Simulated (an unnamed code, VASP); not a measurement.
**BaO2: VASP beside the unnamed code**

INCAR

```
PREC = Accurate
ENCUT = 600
EDIFF = 1E-6
ISMEAR = 0
SIGMA = 0.02
LREAL = F
LASPH = T
NELM = 100
ALGO = Normal
ISIF = 3
LWAVE = F
LCHARG = F
GGA = PS
IBRION = 2
NSW = 100
EDIFFG = -0.005
```

File KPOINTS:

```
regular mesh
0
Gamma
  10 10 10
```

The input POSCAR:

```
BaO2
1.0
   -1.9190074115      1.9190074115      3.4490996334
    1.9190074115     -1.9190074115      3.4490996334
    1.9190074115      1.9190074115     -3.4490996334
Ba O
1 2
Direct
    0.0000000000      0.0000000000      0.0000000000
    0.3916642300      0.3916642300      0.0000000000
    0.6083357700      0.6083357700      0.0000000000
```

Input for the unnamed code:

```yaml
crystal:
  lattice:
    - [-1.9190074115, 1.9190074115, 3.4490996334]
    - [1.9190074115, -1.9190074115, 3.4490996334]
    - [1.9190074115, 1.9190074115, -3.4490996334]
  atoms:
    - { symbol: Ba, position: [0.0, 0.0, 0.0] }
    - { symbol: O, position: [0.39166423, 0.39166423, 0.0] }
    - { symbol: O, position: [0.60833577, 0.60833577, 0.0] }
basis:
  ecutwfc: 420
kpoints:
  mp_grid: { grid: [10, 10, 10] }
hamiltonian:
  xc: pbesol
scf:
  occupations: { method: gaussian, width: 0.02 }
output:
  forces: true
  stress: true
  eigenvalues: true
relax:
  adjacent_minimum: "off"
  f_tol: 0.005
  max_steps: 80
  cell: { stress_tol: 0.05 }
```

The cell is a database's computed one.

Alike in both runs: task relaxation of cell and atoms; functional PBEsol; k mesh 10 × 10 × 10; occupations gaussian, width 0.02 eV; no spin polarisation.

|  | VASP | unnamed code |
| --- | --- | --- |
| version | VASP 6.6.1 | unnamed code |
| potentials or method | VASP PAW PBE potentials, release 64 (Ba_sv, O) | scalar-relativistic, plane waves, PAW |
| plane-wave cutoff (eV) | 600 | 420 |
| valence electrons in the cell | 22 | 22 |

|  | VASP | unnamed code | unnamed code less VASP |
| --- | --- | --- | --- |
| gap on the k mesh at the Fermi level, each at its own relaxed structure (eV) | 2.00 | 2.06 | +0.060 |
| relaxed volume (Å³/atom) | 16.42 | 16.03 | -0.392 |
| relaxed cell length with the largest relative difference (Å) | 4.340 | 4.304 | -0.0361 |
| energy change over the relaxation (meV/atom) | -4 | -13 | -8.9 |

Caveats: the PAW data sets were made with another functional, which shifts forces and pressure a little (VASP); spin-orbit coupling is left out, which moves the levels of the heavy elements. A k mesh can miss the band edges. A hybrid or GW would open this gap; PBEsol tends to underestimate it.

Run times:

|  | VASP | unnamed code |
| --- | --- | --- |
| wall time | not given | 88 s |
| run on | 1 core | 1 thread |
| processor | Intel Xeon 6975P-C (Granite Rapids) | not recorded |
| launch command | `mpirun -np 1 vasp_std > vasp.out` | `dft run input.yaml --threads 1 --pin off --max-ram 1331MiB --backend cpu --events-out ev --progress --plain --runs-dir out` |

Each run was timed once on a host shared with other jobs, which can slow it. The unnamed code's time covers its whole relaxation, of 9 steps. The unnamed code was a development build.
